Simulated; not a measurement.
Wanted: the native input for a run.

```yaml
Task: single point
Functional: PBE
Potentials_or_basis: built-in PAW
Cutoff: "420 eV (not typed: the program's choice for these potentials)"
k_mesh: 4 × 4 × 2
Occupations: fermi-dirac, width 0.05 eV
Spin: no spin polarisation
```

Crystal: InAs.

```
In As
1.0
     4.31140    0.00000    0.00000
    -2.15570    3.73378    0.00000
     0.00000    0.00000    7.08879
In As
2 2
Direct
  0.33333 0.66667 0.00059
  0.66667 0.33333 0.50059
  0.33333 0.66667 0.37491
  0.66667 0.33333 0.87491
```

Measurements of this composition are mostly on another form, of space group No. 216.

These files were run (other wordings do the same):

input.yaml

```yaml
crystal:
  lattice:
    - [4.3113997005, 0.0, 0.0]
    - [-2.1556998503, 3.7337816665, 0.0]
    - [0.0, 0.0, 7.08878558]
  atoms:
    - { symbol: In, position: [0.3333333333, 0.6666666667, 0.00058814] }
    - { symbol: In, position: [0.6666666667, 0.3333333333, 0.50058814] }
    - { symbol: As, position: [0.3333333333, 0.6666666667, 0.37491186] }
    - { symbol: As, position: [0.6666666667, 0.3333333333, 0.87491186] }
hamiltonian:
  xc: pbe
  pseudopotentials: { kind: paw }
kpoints:
  mp_grid: { grid: [4, 4, 2] }
scf:
  occupations: { method: fermi_dirac, width: 0.05 }
output:
  forces: true
  stress: true
  eigenvalues: true
```

Potentials or basis: built-in PAW.

Launch:

```bash
$ dft run input.yaml --threads 2 --pin off --max-ram 5120MiB --backend cpu --events-out ev --progress --plain --runs-dir out
```

It gave:

- Pressure: 2.3 GPa
- Largest force: 0.058 eV/Å
- Band gap on the k mesh: none (metal or under the smearing width)

Caveat: the k mesh is coarse (spacing up to 0.44 Å⁻¹), so the values aren't converged; this crystal is a semiconductor, whose small gap the functional closes, so the metal is an error of the method.

Run time: 3.8 s on 2 threads of Intel(R) Xeon(R) Processor @ 2.50GHz (Skylake/Cascade Lake), with other jobs on the host, peak memory 0.36 GiB.
